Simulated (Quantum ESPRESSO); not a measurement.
The system is CdTe.

```
Te Cd
1.0
     0.00000    3.20500    3.20500
     3.20500    0.00000    3.20500
     3.20500    3.20500    0.00000
Te Cd
1 1
Direct
  0.75000 0.75000 0.75000
  0.00000 0.00000 0.00000
```

Base run:

```yaml
Program: Quantum ESPRESSO 7.5
Functional: PBEsol
Potentials_or_basis: PseudoDojo 0.4.1 SR PBEsol standard
Cutoff: 1388 eV
Density_cutoff: 5551 eV
k_mesh: 7 × 7 × 7
Occupations: fermi-dirac, width 0.05 eV
Spin: no spin polarisation
```

Its results: band gap on the k mesh 0.76 eV, direct.

Question: The run is repeated on the same cell with these changes: functional from PBEsol to PBE; potentials or basis from PseudoDojo 0.4.1 SR PBEsol standard to PseudoDojo 0.4.1 SR PBE standard. What comes out?

Answer: Band gap on the k mesh 0.87 eV, direct.

Caveats: spin-orbit coupling is left out, which moves the levels of the heavy elements.

Wall-clock times with 2 atoms in the input: PBEsol band structure, 3.2 min; PBE band structure, 3.4 min. They ran on one thread of Arm Neoverse V1. This isn't a like-for-like benchmark. The hosts were shared with other jobs, which can slow a run.
